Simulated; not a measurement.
SnS₂ (P6_3mc): the band gap by level of theory

All numbers come from a PAW code. Non-magnetic throughout; all numbers are computed.

The cell is SnS₂ (P6_3mc) from a database structure; cell and atoms were relaxed with r2SCAN+rVV10. Space group P6_3mc (No. 186), hexagonal; conventional cell a = 3.661 Å, c = 11.940 Å, 23.10 Å³ an atom. Around Sn lie 6 S at 2.57 Å; around S lie 3 Sn at 2.57 Å.

```yaml
crystal:
  lattice:
    - [3.66087, 0.00000, 0.00000]
    - [-1.83043, 3.17041, 0.00000]
    - [0.00000, 0.00000, 11.93995]
  atoms:
    - { symbol: Sn, position: [0.33333, 0.66667, 0.62504] }
    - { symbol: Sn, position: [0.66667, 0.33333, 0.12504] }
    - { symbol: S, position: [0.66667, 0.33333, 0.74761] }
    - { symbol: S, position: [0.33333, 0.66667, 0.24761] }
    - { symbol: S, position: [0.00000, 0.00000, 0.00236] }
    - { symbol: S, position: [0.00000, 0.00000, 0.50236] }
```

Relaxed lattice by functional, symmetry kept:
```tsv
functional	k mesh	a (Å)	c (Å)	volume (Å³/atom)
PBE-D3(BJ)	12×12×2	3.668	11.659	22.64
r2SCAN+rVV10	12×12×2	3.661	11.940	23.10
PBE-D4	12×12×2	3.667	11.653	22.62
```

Band edges at fixed r2SCAN+rVV10 geometry:
```
   level   k mesh  gap (eV)      kind           edges  least direct gap (eV)       rough cost
     LDA  12×12×2      1.08  indirect  K–Γ (0.67) → M                   1.36  30 core-seconds
     PBE  12×12×2      1.28  indirect  K–Γ (0.70) → M                   1.56  60 core-seconds
 PBE+SOC  12×12×2      1.29  indirect  K–Γ (0.67) → M                   1.56   4 core-minutes
  r2SCAN  12×12×2      1.59  indirect  K–Γ (0.67) → M                   1.88  60 core-seconds
   HSE06    6×6×2      2.15  indirect  K–Γ (0.67) → M                   2.39  12 core-minutes
DDH-PBE0    6×6×2      2.12  indirect  K–Γ (0.67) → M                   2.38  18 core-minutes
    PBE0    6×6×2      2.85  indirect  K–Γ (0.67) → M                   3.08  13 core-minutes
 r2SCAN0    6×6×2      3.03  indirect  K–Γ (0.67) → M                   3.27  16 core-minutes
```
PBE, PBE+SOC: smearing of 0.02 eV; the others have fixed occupations.
Wave cutoffs: 420 eV, 500 eV (r2SCAN, r2SCAN0).
Points off the special ones are mesh points or PBE's searched band edges, reused at the other levels.
Costs come from shared machines and give only the order; PBE's includes the band path. The runs had 4 threads of Arm Neoverse N1, with other jobs on the host.

With HSE06 the valence top lies at K–Γ (0.67 of the way from K) and the conduction bottom at M, 2.15 eV higher; the smallest vertical gap, at M, is 2.39 eV. Spin-orbit coupling changes the PBE gap by 0.00 eV, to 1.29 eV.

r2SCAN covers 35 % of the step from PBE to HSE06, while HSE06 needs about 12 times r2SCAN's cost (on a coarser mesh). Spin-orbit coupling moves the least or the direct gap by up to 0.01 eV, so it can be left out where a tenth of an eV counts. Among these functionals the gap stays indirect.

PBE (ground state on 6×6×2): The electronic dielectric tensor ε∞ is 8.18 along x and y, 5.57 along z. Born charges, averaged over directions: Sn +3.82, S -1.92 e.

Only the levels marked +SOC include spin-orbit coupling.

The meshes of the hybrids are coarse, so their gaps aren't converged to the digits shown.
